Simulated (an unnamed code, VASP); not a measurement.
**Al2O3: VASP and the unnamed code over several settings**

```
Al O
1.0
     1.50084    0.86651    5.76671
    -1.50084    0.86651    5.76671
     0.00000   -1.73302    5.76671
Al O
2 3
Direct
  0.30674 0.30674 0.30674
  0.80706 0.80706 0.80706
  0.19349 0.19349 0.19349
  0.41788 0.41788 0.41788
  0.97183 0.97183 0.97183
```

Measurements of this composition are mostly on another form, of space group No. 167.

Single points on this cell with VASP 6.6.1 and the unnamed code. Each row is one pair of runs. Alike in all rows: spin: off; k mesh: 10 × 10 × 10; smearing: fermi-dirac, width 0.05 eV; VASP's potentials, cutoff: VASP PAW PBE potentials, release 64 (Al, O), 520 eV.

```csv
level,"unnamed code's potentials, cutoff","gap on the k mesh at the Fermi level (eV), VASP","gap on the k mesh at the Fermi level (eV), the unnamed code","least direct gap on the mesh (eV), VASP","least direct gap on the mesh (eV), the unnamed code","pressure (GPa), VASP","pressure (GPa), the unnamed code"
PBE,"unnamed-code PAW, 420 eV",4.30,4.30,4.30,4.30,7.7,7.7
PBE,"unnamed-code PAW earlier set, 1050 eV",4.30,4.31,4.30,4.31,7.7,7.8
PBE,"SSSP efficiency PAW, 680 eV",4.30,4.30,4.30,4.30,7.7,8.5
PBE,"JTH PAW, 1380 eV",4.30,4.30,4.30,4.30,7.7,8.1
PBE,"SPMS NC, 1034 eV",4.30,4.35,4.30,4.35,7.7,7.4
PBE,"PseudoDojo standard (PBE files), 1143 eV",4.30,4.35,4.30,4.35,7.7,6.7
PBE,"PseudoDojo stringent (PBE files), 1252 eV",4.30,4.34,4.30,4.34,7.7,7.0
PBE,"unnamed-code NC, 1240 eV",4.30,4.32,4.30,4.32,7.7,7.5
```

Gap on the k mesh at the fermi level (eV): the two programs differ by at most 0.049; least direct gap on the mesh (eV): the two programs differ by at most 0.049; pressure (GPa): the two programs differ by at most 0.97.

Caveats: the pressure holds a Pulay correction of +0.8 GPa for the finite cutoff (unnamed code); the pressure holds a Pulay correction of +0.5 GPa for the finite cutoff (unnamed code).

Wall times: PBE single point in the unnamed code (8 runs), 5.2 to 22 s each on 2 threads. They ran on various Arm Neoverse and Intel Xeon processors. The times give a sense of scale, and aren't a controlled comparison. The hosts were shared, so the times are rough. The unnamed code was a development build.
